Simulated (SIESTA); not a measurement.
Set up this calculation in SIESTA 5.4.2, as an ASE script.

```yaml
Task: optical spectrum
Functional: WC
Potentials_or_basis: PseudoDojo 0.4 standard (PBEsol files)
Basis: DZ (energy shift 0.002 Ry)
Grid_cutoff: 800 Ry
Energy_shift: 0.002 Ry
k_mesh: 9 × 9 × 5
Occupations: fermi-dirac, width 0.05 eV
Spin: no spin polarisation
broadening_eV: 0.3 eV
window_to_eV: 30 eV
polarisation: polarized
direction: 0.0 0.0 1.0
Optical_mesh_offset: true
```

The structure of TiS2 lies in POSCAR:

```
TiS2
1.0
    3.4120000000      0.0000000000      0.0000000000
   -1.7060000000      2.9548786777      0.0000000000
    0.0000000000      0.0000000000      5.6950000000
Ti S
1 2
Direct
    0.0000000000      0.0000000000      0.0000000000
    0.6666666667      0.3333333333      0.7500000000
    0.3333333333      0.6666666667      0.2500000000
```

The input as run:

run.py

```python
from ase.io import read
from ase.calculators.siesta import Siesta
from ase.units import Ry, GPa

atoms = read("POSCAR")

fdf = {
    'SCFMustConverge': False,
    'OccupationFunction': 'FD',
    'ElectronicTemperature': '0.05 eV',
    'MaxSCFIterations': '120',
    'SCF.Mixer.Method': 'Pulay',
    'SCF.Mixer.Weight': '0.25',
    'SCF.Mixer.History': '8',
    'SCF.DM.Tolerance': '5.0e-05',
    'SCF.H.Tolerance': '1.0e-03 eV',
    'WriteForces': 'true',
    'Charge.Mulliken': 'end',
    'OpticalCalculation': 'true',
    'Optical.Energy.Minimum': '0.0 eV',
    'Optical.Energy.Maximum': '30 eV',
    'Optical.Broaden': '0.3 eV',
    'Optical.Mesh': ['9 9 5'],
    'Optical.OffsetMesh': 'true',
    'Optical.PolarizationType': 'polarized',
    'Optical.Vector': ['0.0 0.0 1.0'],
}
calc = Siesta(
    label="TiS2",
    command="siesta < PREFIX.fdf > PREFIX.out",
    pseudo_path="pseudos",
    pseudo_qualifier="",
    xc=('GGA', 'WC'),
    basis_set="DZ",
    mesh_cutoff=800 * Ry,
    energy_shift=0.002 * Ry,
    kpts=[9, 9, 5],
    spin="non-polarized",
    fdf_arguments=fdf,
)
atoms.calc = calc

print(f"energy = {atoms.get_potential_energy():.6f} eV")
free = atoms.get_potential_energy(force_consistent=True)
print(f"free energy = {free:.6f} eV")
print("forces (eV/A):")
print(atoms.get_forces(apply_constraint=False).round(6))
print("stress (GPa, Voigt order, tension positive):", (atoms.get_stress() / GPa).round(4))
```

Potentials or basis: PseudoDojo 0.4 standard (PBEsol files), DZ (energy shift 0.002 Ry).

Run with:

```sh
$ python run.py
```

Results of the run:

* Pressure: -0.4 GPa
* Largest force: 0.360 eV/Å
* Band gap on the k mesh: none (metal or under the smearing width)

Caveat: the basis has no polarisation orbitals; the basis holds too few empty states to meet the f-sum rule, so the spectrum is short of weight at high energy; semicore shells carry a single zeta, which can move pressures by several GPa and volumes by a few percent; spectra need much finer meshes, so this one isn't converged; independent-particle spectra lack excitons; the intraband (Drude) part of a metal's response may be missing; the potentials were made for another functional, which shifts forces and pressure; the basis of atomic orbitals isn't converged, which shifts pressures, moduli and gaps.

Run time: 31 s on 1 thread of Arm Neoverse V2, with other jobs on the host, peak memory 0.41 GiB.
